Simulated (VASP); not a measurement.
AgI:

```
I Ag
1.0
     0.00000    3.08450    3.08450
     3.08450    0.00000    3.08450
     3.08450    3.08450    0.00000
I Ag
1 1
Cartesian
  3.0845 3.0845 3.0845
  0.0000 0.0000 0.0000
```

Measurements of this composition are mostly on another form, of space group No. 229.

Base run:

* Program: VASP 6.6.1
* Functional: PBE0
* Potentials or basis: VASP PAW PBE potentials, release 64 (I, Ag)
* Cutoff: 520 eV
* k mesh: 6 × 6 × 6
* Occupations: gaussian, width 0.02 eV
* Spin: no spin polarisation

Its results: band gap on the k mesh 2.55 eV, indirect (least direct gap 3.98 eV); pressure -0.4 GPa.

Problem. The run is repeated on the same cell with these changes: functional from PBE0 to HSE06. What comes out?

Solution. Band gap on the k mesh 1.90 eV, indirect (least direct gap 3.35 eV); pressure -0.3 GPa.

Caveats: the PAW data sets were made with another functional, which shifts forces and pressure a little; spin-orbit coupling is left out, which moves the levels of the heavy elements.

Wall-clock times with 2 atoms in the input: PBE0 band structure, 13 min; HSE06 band structure, 15 min. They ran on 4 MPI ranks of Intel Xeon 6975P-C (Granite Rapids). Launch command: `mpirun -np 4 vasp_std > vasp.out`. This isn't a like-for-like benchmark. The hosts were shared, so the times are rough.
